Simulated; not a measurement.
## Notes on AlCuS2

```
S Al Cu
1.0
    -2.69171    2.69171    5.28004
     2.69171   -2.69171    5.28004
     2.69171    2.69171   -5.28004
S Al Cu
4 2 2
Cartesian
  1.4535 1.3459 1.3200
  1.3459 3.9299 -1.3200
  1.2382 1.3459 6.6001
  1.3459 -1.2382 3.9600
  0.0000 0.0000 5.2800
  2.6917 0.0000 2.6400
  0.0000 0.0000 0.0000
  0.0000 2.6917 2.6400
```

The numbers come from plane-wave PAW DFT: r2SCAN, collinear spin, 500 eV, 5×5×5 Γ-centred k points, gaussian occupations (width 0.0739 eV). Nothing was relaxed.

The state carries no moments; the state need not be the lowest.

- Band edges: Within 0.7 eV of the edges, the states project mainly on Cu d (70 %) and S p (25 %) below the gap and on Al p (37 %) and S s (18 %) above it.
- Forces: The largest is on S4 (and as large on other atoms): 0.62 eV/Å, components (0.00, -0.62, 0.00). It makes 123° with the line to a nearest neighbour, Al5 at 2.26 Å.
- Stress: The pressure is -2.3 GPa (compression positive), so with the atoms held at these fractions the cell would first shrink.
- Electronic structure: The gap is 2.21 eV, direct at the points sampled. A semilocal functional usually gives too small a gap.

Origin: a database entry at a rescaled volume. Caveats: the input typed no starting moments.

The run behind this (8 atoms in its input) took 4.2 min of wall time on one thread (processor not recorded). The program was a development build.
